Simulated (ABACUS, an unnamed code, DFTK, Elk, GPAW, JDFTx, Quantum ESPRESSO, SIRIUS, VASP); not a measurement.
# TaN: 10 runs at one level of theory

```
CELL_PARAMETERS angstrom
0.00000 2.21132 2.21132
2.21132 0.00000 2.21132
2.21132 2.21132 0.00000
ATOMIC_POSITIONS crystal
Ta 0.50000 0.50000 0.50000
N 0.00000 0.00000 0.00000
```

The cell comes from a database or a generator and needn't be the stable form of this composition.

Alike in all runs: task equation of state; functional PBE; k mesh 10 × 10 × 10; occupations fermi-dirac, width 0.05 eV; no spin polarisation; no spin-orbit coupling.

```tsv
program and potentials	plane-wave cutoff (eV)	notes	equilibrium volume (Å³/atom)	bulk modulus (GPa)
JDFTx, PseudoDojo-SR-PBE-0.5-standard	1143	-	10.76	328.7
Elk, all-electron APW+lo, large basis	-	-	10.77	326.9
unnamed code, unnamed-code PAW (earlier soft set)	420	-	10.76	330.1
SIRIUS, PseudoDojo 0.4.1 PBE standard (scalar relativistic)	1152	-	10.76	328.7
Quantum ESPRESSO, SSSP 1.3 efficiency PBE	816	-	10.76	331.0
DFTK, PseudoDojo SR PBE 0.4.1 standard (PBE)	1143	-	10.76	328.7
unnamed code, all-electron LAPW, scalar-relativistic	-	-	10.77	327.2
ABACUS, PseudoDojo NC SR 0.4.1 PBE standard, plane waves	1143	-	10.76	328.6
GPAW, GPAW PAW data sets (gpaw-data 1.2.1)	800	-	10.78	331.5
VASP, PBE PAW files N, Ta_pv, 520 eV	520	-	10.80	330.1
```

The equilibrium volume spans 10.76 (SIRIUS, PseudoDojo 0.4.1 PBE standard (scalar relativistic)) to 10.80 Å³/atom (VASP, PBE PAW files N, Ta_pv, 520 eV), with all-electron results at 10.77. The bulk modulus spans 326.9 (Elk, all-electron APW+lo, large basis) to 331.5 GPa (GPAW, GPAW PAW data sets (gpaw-data 1.2.1)), with all-electron results at 326.9 to 327.2.

Differences between rows come from potentials, basis sets and numerical settings, since the functional is the same but for its coding. Runs on potential files found faulty are left out.

Time and hardware: PBE equation of state in the unnamed code (2 runs), 7.3 to 66 s each on one thread. The times give a sense of scale. The hosts were shared, and the unnamed code was a development build. The version of Quantum ESPRESSO was 7.5.
